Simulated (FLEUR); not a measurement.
## TiNi under changes of volume

One of the cells (13.340 Å³/atom); the others are scaled copies at fixed shape and fractional positions:

```xyz
2
Lattice="2.9881 0.0000 0.0000 0.0000 2.9881 0.0000 0.0000 0.0000 2.9881" Properties=species:S:1:pos:R:3 pbc="T T T"
Ni    0.0000    0.0000    0.0000
Ti    1.4940    1.4940    1.4940
```

The cell comes from a database or a generator and needn't be the stable form of this composition.

| Quantity | Value |
| --- | --- |
| Program | FLEUR MaX-R8.1 (later development tree) |
| Functional | SCAN |
| Potentials or basis | all-electron |
| Basis | FLAPW |
| Kmax | 4.45 1/bohr |
| k mesh | 9 × 9 × 9 |
| Occupations | fermi-dirac, width 0.05 eV |
| Spin | collinear spin, ferromagnetic start |
| Starting moments | [1.0, 1.001] μB |

```tsv
volume (Å³/atom)	energy over the lowest point (meV/atom)	moment (μB per cell)
12.539	20.70	0.48
12.806	?	?
13.340	0.00	0.56
13.873	16.02	0.57
14.140	31.66	0.58
```

Problem. What does the run at 12.806 Å³/atom give?

Solution. Energy over the lowest point 7.06 meV/atom; moment 0.53 μB per cell.

Worked out: A Birch-Murnaghan fit of order 2 (a polynomial in V^(-2/3)) to the other rows has its minimum at 13.22 Å³/atom with B0 = V·E''(V) = 180 GPa. It gives 6.92 meV/atom at 12.806 Å³/atom, against the run's 7.06. A parabola through the other rows of the moment, of slope 0.106 μB per Å³/atom there, gives 0.51 μB, against the run's 0.53.

Energies are extrapolated to zero smearing.

Caveats: the meta-GGA is that of a development version, with a GGA for the radial functions and cores and without core tails.

Run times: 5 timed runs behind this (SCAN equation of state; inputs of 2 atoms) took 2.5 to 3 min of wall time each (median 2.7 min), on one thread of Arm Neoverse V2. Launch command: `inpgen -f crystal.txt -profile fastHighL; fleur_MPI`. The hosts were shared with other jobs, which can slow a run.
